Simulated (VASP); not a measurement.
Runs of VASP 6.6.1 on Zn15NiO16 (a cell with a defect). The cell holds a defect, 32 atoms: a = 6.499 Å, b = 6.499 Å, c = 10.408 Å, α = 90.00°, β = 90.00°, γ = 120.00°. 

```tsv
task	spin	fixed moment (μB)	cell	mesh quality	gap on the mesh (eV)	moment (μB)	largest force (eV/Å)
single point	off	-	as given	coarse	none	-	(a)
relaxation of the atoms	collinear, ferromagnetic start	-	atoms relaxed	not flagged	(b)	3.00	0.02
single point	collinear, ferromagnetic start	3	as given	coarse	-	3.00	1.56
single point	collinear, ferromagnetic start	-	as given	coarse	none	2.37	0.71
```

Alike in all rows: level PBEsol+U; potentials or basis VASP PAW PBE potentials, release 64 (Ni, Zn, O); Ni d U = 5 eV; k mesh 3 × 3 × 2; cutoff (eV) 450; smearing gaussian 0.03 eV.

Task: Fill in the values left out.

Result: (a) 2.11; (b) 0.57.

Caveats: some runs use coarse meshes; the cell is charged against a uniform background, so pressure and absolute levels hang on convention; the PAW data sets were made with another functional, which shifts forces and pressure a little; an odd number of electrons without spin polarisation forces a metal (some runs); a magnetic or distorted state may lie lower (some runs); U without spin polarisation on a metal has little footing (some runs); the total moment is fixed, so each spin has its own Fermi level (some runs).

A k mesh can miss the band edges.

A gap of «none» marks a metal or a gap under the smearing width.

Wall times with 32 atoms in the input: PBEsol+U single point (3 runs), 2.8 to 22 min each; PBEsol+U relaxation, 29 min. They ran on 4 MPI ranks of Intel Xeon 6975P-C (Granite Rapids). Launch command: `mpirun -np 4 vasp_std > vasp.out`. Each time covers all that its run computed. The hosts were shared with other jobs.
